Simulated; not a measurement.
Bulk crystal (TiAl2) after relaxation:

```
Ti Al
1.0
     1.96664   -6.07474    0.00000
     1.96664    6.07474    0.00000
     0.00000    0.00000    4.00775
Ti Al
2 4
Direct
  0.65602 0.34398 0.00000
  0.34398 0.65602 0.00000
  0.00000 0.00000 0.00000
  0.82709 0.17291 0.50000
  0.17291 0.82709 0.50000
  0.50000 0.50000 0.50000
```

Miller indices refer to the conventional cell of Cmmm (No. 65), a = 3.933 Å, b = 12.149 Å, c = 4.008 Å, α = 90.00°, β = 90.00°, γ = 90.00°.

The (010) slab of 4 planes, 6.1 Å thick with 15 Å of vacuum as cut; outer planes Al (top) and Al (bottom).

Theory: DFT PBE, scalar-relativistic, plane waves, PAW. Plane waves to 420 eV, a k mesh through Γ of 9×9×1 on the computed 8-atom cell and Gaussian smearing (0.10 eV); no spin polarisation. The cell repeats along c with a dipole correction in the vacuum.

The slab isn't stoichiometric (TiAl3), so its surface energy depends on the chemical potentials; it is given with the excess atoms taken from the element's standard state, a limit at which the compound may itself be unstable, so the figure can be too low.

With the atoms at the bulk's places:

```yaml
Surface_energy_with_the_excess_atoms_taken_from_the_elements: 1.28 J/m²
Work_function: 4.31 eV
```

Q: What changes when all atoms relax within this surface cell and its symmetry?

A: The energy falls by 0.006 J/m² a face, and the largest move is 0.04 Å.

```yaml
Surface_energy_with_the_excess_atoms_taken_from_the_elements: 1.27 J/m²
Work_function: 4.33 eV
```

```tsv
plane (bottom to top)	atoms	spacing to next, bulk (Å)	relaxed (Å)	change (%)	rumpling (Å)
1	Al2	1.998	2.027	+1.4	0.003
2	TiAl	2.078	2.089	+0.5	0.168
3	TiAl	1.998	2.027	+1.4	0.168
4	Al2				0.003
```

Run times: 6 of the runs behind this needed 1.9 s to 4.3 min of wall time each (median 53 s), on 1 to 4 threads of Intel Xeon at 2.5 GHz (Skylake/Cascade Lake) or Intel Xeon at 2.7 GHz (where recorded). For example: PBE single point (2 runs, 6 to 8 atoms), 51 to 55 s each on one thread; PBE relaxation (8 atoms), 3.6 min on one thread; PBE cell relaxation (6 atoms), 4.3 min on one thread. Each time covers all that its run computed. Some hosts were shared, and the program was a development build.
